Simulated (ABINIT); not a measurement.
Crystal: YSb.

```
Sb Y
1.0
     0.00000    3.09500    3.09500
     3.09500    0.00000    3.09500
     3.09500    3.09500    0.00000
Sb Y
1 1
Direct
  0.00000 0.00000 0.00000
  0.50000 0.50000 0.50000
```

| Quantity | Value |
| --- | --- |
| Program | ABINIT 10.8.3 (patched build) |
| Task | relaxation of cell and atoms |
| Functional | LDA |
| Potentials or basis | PseudoDojo NC SR LDA v0.4.1 standard |
| Cutoff | 1143 eV |
| k mesh | 6 × 6 × 6 |
| Occupations | fermi-dirac, width 0.05 eV |
| Spin | no spin polarisation |

At the start: pressure -3.9 GPa; volume 29.65 Å³/atom.

How do energy, volume and symmetry change on relaxing?

Over 5 steps the energy falls by 23.3 meV/atom and the volume is 27.82 Å³/atom (-6.2 %); space group Fm-3m (No. 225, to 0.05 Å).

Step by step:
```csv
step,energy change (eV),largest force (eV/Å),pressure (GPa),volume (Å³)
1,0.0000,0.0000,-3.86,59.29
2,-0.0154,0.0000,-3.22,58.60
3,-0.0464,0.0000,0.29,55.40
4,-0.0466,0.0000,-0.02,55.65
5,-0.0466,0.0000,0.00,55.63
```

Final structure:
```
Sb Y
1.0
     0.00000    3.02990    3.02990
     3.02990    0.00000    3.02990
     3.02990    3.02990    0.00000
Sb Y
1 1
Direct
  0.00000 0.00000 0.00000
  0.50000 0.50000 0.50000
```

The LDA cell relaxation behind this (2 atoms in its input) took 2.1 min (wall time) on 4 MPI ranks of Intel Xeon Platinum 8259CL (Skylake/Cascade Lake). Command: `mpirun --bind-to none -np 4 abinit run.abi > log 2>&1`. The host was shared, so the time is rough.
